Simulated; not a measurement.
**CsS (Immm)**

These are results of an electronic-structure code, DFT PBE, scalar-relativistic, plane waves, PAW, not measurements.

Settings: cutoff 420 eV, Γ-centred mesh 6×6×6 on the computed 4-atom cell, Gaussian smearing of 0.02 eV; no spin polarisation.

The structure is relaxed at this level of theory with its symmetry kept. Whether it is the stable form of this composition wasn't checked.

Symmetry: Immm, No. 71, orthorhombic system. The conventional cell has a = 5.260 Å, b = 7.398 Å, c = 9.059 Å, α = 90.00°, β = 90.00°, γ = 90.00°. Around Cs (site symmetry mm2) lie 6 S at 3.52 to 3.60 Å. Around S (site symmetry m2m) lie 1 S at 2.13 Å.

```
Volume per atom                                                                                                                             : 44.07 Å³
Formation energy from the elements' standard states (uncorrected)                                                                           : -0.967 eV/atom
Kohn–Sham band gap                                                                                                                          : 1.70 eV, indirect from Γ to (0.219, -0.219, 0.219)
Löwdin character of the top 1 eV of the valence band                                                                                        : S 3p 93 %, unprojected 5 %
Löwdin character of the lowest 1 eV of the conduction band                                                                                  : S 3p 55 %, Cs 6s 18 %, S 3s 10 %, unprojected 16 %
Electron masses at the edge by Cartesian direction of the standard setting (m_e; degenerate bands sorted by energy; no spin-orbit coupling) : x: 0.85; y: 0.59; z: 0.70
Hole masses at the edge by Cartesian direction of the standard setting (m_e; degenerate bands sorted by energy; no spin-orbit coupling)     : x: 2.2; y: 1.6; z: 1.8
Bulk modulus                                                                                                                                : 11.6 GPa
Its pressure derivative                                                                                                                     : 4.7
Electronic dielectric constant xx, yy, zz of the standard setting (independent particles)                                                   : 3.3, 4.0, 3.3
Bader charges (e)                                                                                                                           : Cs (2 in the cell) 0.78, S (2 in the cell) -0.78
```

Spin-orbit coupling is left out, which matters for the bands of heavy elements.

Cost: 13 of the runs behind this took 4.6 s to 3.1 min of wall time each (median 40 s), on 1 to 10 threads of Intel Xeon Platinum 8259CL (Skylake/Cascade Lake), where recorded. Among them: PBE fixed-volume relaxation (7 runs), 38 to 51 s each on one thread; PBE single point, 56 s on one thread; PBE cell relaxation, 71 s on one thread. This isn't a like-for-like benchmark. Some hosts were shared, and the program was a development build.
